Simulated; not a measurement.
This script for a band structure of Be5Au, space group F-43m with the program through its Python package holds a mistake.

`be5au.py`
```python
"""Band structure of Be5Au."""

from collections import defaultdict

import dft
import matplotlib.pyplot as plt
import numpy as np

lattice = dft.Lattice.of(
    (0.0, 3.0485, 3.0485),
    (3.0485, 0.0, 3.0485),
    (3.0485, 3.0485, 0.0),
)
sites = [
    ("Be", (0.625, 0.625, 0.625)),
    ("Be", (0.125, 0.625, 0.625)),
    ("Be", (0.625, 0.625, 0.125)),
    ("Be", (0.625, 0.125, 0.625)),
    ("Be", (0.25, 0.25, 0.25)),
    ("Au", (0.0, 0.0, 0.0)),
]
be5au = dft.Crystal(lattice=lattice)
for symbol, position in sites:
    be5au = be5au.atom(symbol, position)

# vertices of the path, as fractions of the reciprocal vectors
path = [
    ("K", (-0.375, 0.0, 0.375)),
    ("G", (0.0, 0.0, 0.0)),
    ("L", (0.0, 0.0, 0.5)),
    ("W", (-0.5, -0.25, 0.25)),
    ("X", (-0.5, -0.5, 0.0)),
]
setup = (
    be5au.calculation()
    .scf(tolerance=1e-08)
    .functional("r2scan")
    .occupations("fermi_dirac")
    .kpoints(7)
    .basis(650)
    .band_structure([point for _, point in path], intervals=4)
    .scf(extra_bands=8)
    .forces()
    .density_of_states(energy_step=0.05, method="smearing", broadening_width=0.1, projected=True)
)
history = []
done = setup.session().plan().execute(on_event=lambda event: history.append(event["data"]["dr2_ev"]) if event["event"] == "scf_iter" else None)
summary = done.report()
print("density residual by iteration (eV):", " ".join(f"{value:.1e}" for value in history[:40]))

for key in ("converged", "n_iterations", "n_electrons", "n_kpoints", "n_pw", "n_symmetry_ops", "free_energy_ev", "fermi_energy_ev"):
    print(f"{key:18s} {summary[key]}")

if done.unlabelled_reasons:
    print("not a label:", done.unlabelled_reasons)
else:
    print(done.training_frame().splitlines()[0], "atoms in the frame")

dos = done.density_of_states()
energy = np.asarray(dos.energies_ev) - dos.fermi_ev
projected = done.projected_density_of_states()
by_shell = defaultdict(float)
for site in projected.sites:
    for shell in site.shells:
        for part in shell.curves:
            by_shell[f"{site.species} {'spdf'[shell.l]}"] += np.sum(part.g_bin_mean_per_ev, axis=0)
print("E - E_F  " + " ".join(f"{name:>7s}" for name in by_shell))
for e in np.arange(-5, 5 + 0.1, 1.0):
    print(f"{e:7.1f}  " + " ".join(f"{np.interp(e, energy, curve):7.3f}" for curve in by_shell.values()))

bands = done.band_structure()
fermi = bands.fermi_energy_ev
print(f"zero of the bands: {fermi:.3f} eV, the Fermi level found on the SCF mesh")
reciprocal = 2 * np.pi * np.linalg.inv(done.lattice.cell_ang).T
steps = np.linalg.norm(np.diff(bands.kpoints_frac @ reciprocal, axis=0), axis=1)
distance = np.concatenate([[0], np.cumsum(steps)])
fig, ax = plt.subplots(figsize=(5, 4))
for channel, colour in zip(bands.channels, ("C0", "C3")):
    ax.plot(distance, channel.eigenvalues_ev - fermi, colour, lw=1)
ax.set_xticks(distance[::4], [label for label, _ in path])
ax.set(ylim=(-6, 6), ylabel="E - E_F (eV)", xlim=(0, distance[-1]))
ax.grid(axis="x")
fig.savefig("bands.png", dpi=100)
first = bands.channels[0].eigenvalues_ev - fermi
near = np.argsort(np.abs(first.mean(axis=0)))[:4]
for band in sorted(near):
    print(f"band {band + 1}: {first[:, band].min():.3f} to {first[:, band].max():.3f} eV")
```

```console
$ python be5au.py
Traceback (most recent call last):
  File "be5au.py", line 48, in <module>
    summary = done.report()
TypeError: 'dict' object is not callable
```

What is wrong, and how is it mended?

The fault: report is a dict, not a method. The change:

```diff
--- before
+++ after
@@ -47,3 +47,3 @@
 done = setup.session().plan().execute(on_event=lambda event: history.append(event["data"]["dr2_ev"]) if event["event"] == "scf_iter" else None)
-summary = done.report()
+summary = done.report
 print("density residual by iteration (eV):", " ".join(f"{value:.1e}" for value in history[:40]))
```

With that change:

```console
$ python be5au.py
density residual by iteration (eV): 7.0e-02 8.7e-03 1.6e-03 4.1e-05 1.0e-06 2.2e-08 1.7e-09
converged          True
n_iterations       7
n_electrons        29.0
n_kpoints          20
n_pw               2109
n_symmetry_ops     24
free_energy_ev     -13630.737078657094
fermi_energy_ev    12.78412937086464
6 atoms in the frame
E - E_F     Be s    Au s    Au p    Au d
   -5.0    1.301   0.198   0.005   0.707
   -4.0    1.361   0.076   0.002   0.511
   -3.0    0.500   0.057   0.001   0.151
   -2.0    0.102   0.036   0.000   0.043
   -1.0    0.132   0.007   0.000   0.059
    0.0    0.121   0.024   0.000   0.078
    1.0    0.299   0.019   0.000   0.070
    2.0    0.347   0.087   0.000   0.051
    3.0    0.618   0.082   0.000   0.071
    4.0    0.419   0.042   0.000   0.035
    5.0    0.389   0.087   0.000   0.018
zero of the bands: 12.784 eV, the Fermi level found on the SCF mesh
band 14: -3.729 to -1.220 eV
band 15: -1.737 to 1.559 eV
band 16: 0.827 to 4.588 eV
band 17: 1.670 to 5.474 eV
```

Reading the output:
- Absolute energies stand on the zero of these potentials, so only differences at equal settings mean something. A total without «per atom» is that of the cell as typed.
- The mesh is modest for a metal, so energies can be off by several to tens of meV an atom and pressures by half a GPa or more; differences at equal mesh fare better.
- Only differences from the Fermi energy are physical; the zero of the scale is a convention.
- Projections exist only for the shells that the potentials hold, some of them semicore, and samples at single energies can miss narrow peaks.
- The starting cell is as deposited in a crystallographic database; the results hold for this polymorph, which needn't be the stable one.
- Gaps and levels are Kohn-Sham values on a finite set of k-points, without spin-orbit coupling.
- The computed bands are complete only to about 4.9 eV above the Fermi level; beyond that the density of states is undercounted.
- Run time: 10 s on 1 thread of Arm Neoverse V2, with other jobs on the host, peak memory 0.59 GiB.

(Lines on the test bed's own set-up are left out of the output.)
